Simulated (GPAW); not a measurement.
The system is BP.

```
P B
1.0
     0.00000    2.26900    2.26900
     2.26900    0.00000    2.26900
     2.26900    2.26900    0.00000
P B
1 1
Cartesian
  3.4035 3.4035 3.4035
  0.0000 0.0000 0.0000
```

- Program: GPAW 26.7.0
- Task: relaxation of cell and atoms
- Functional: PBEsol
- Dispersion: D3(BJ)+ATM
- Potentials or basis: PAW data sets generated in the run's folder for this functional
- Cutoff: 800 eV
- Basis: pw
- k mesh: 10 × 10 × 10
- Occupations: fermi-dirac, width 0.05 eV
- Spin: no spin polarisation

At the start: pressure -4.6 GPa; volume 11.68 Å³/atom.

How do energy, volume and symmetry change on relaxing?

Over 3 steps the energy falls by 4.5 meV/atom and the volume is 11.35 Å³/atom (-2.8 %); space group F-43m (No. 216, to 0.05 Å).

Step by step:
```
step  energy change (eV)  largest force (eV/Å)  pressure (GPa)  volume (Å³)
   1              0.0000                0.0000           -4.65        23.36
   2             -0.0042                0.0000           -3.48        23.19
   3             -0.0090                0.0000            0.09        22.71
```

Final structure:
```
CELL_PARAMETERS angstrom
0.00000 2.24761 2.24761
2.24761 0.00000 2.24761
2.24761 2.24761 0.00000
ATOMIC_POSITIONS crystal
P 0.75000 0.75000 0.75000
B 0.00000 0.00000 0.00000
```

Caveat: the real-space grid changes only in steps as the cell moves.

The GPAW run behind this (2 atoms in its input) needed 63 s of wall time on one thread of Arm Neoverse N1. The host was shared, so the time is rough.
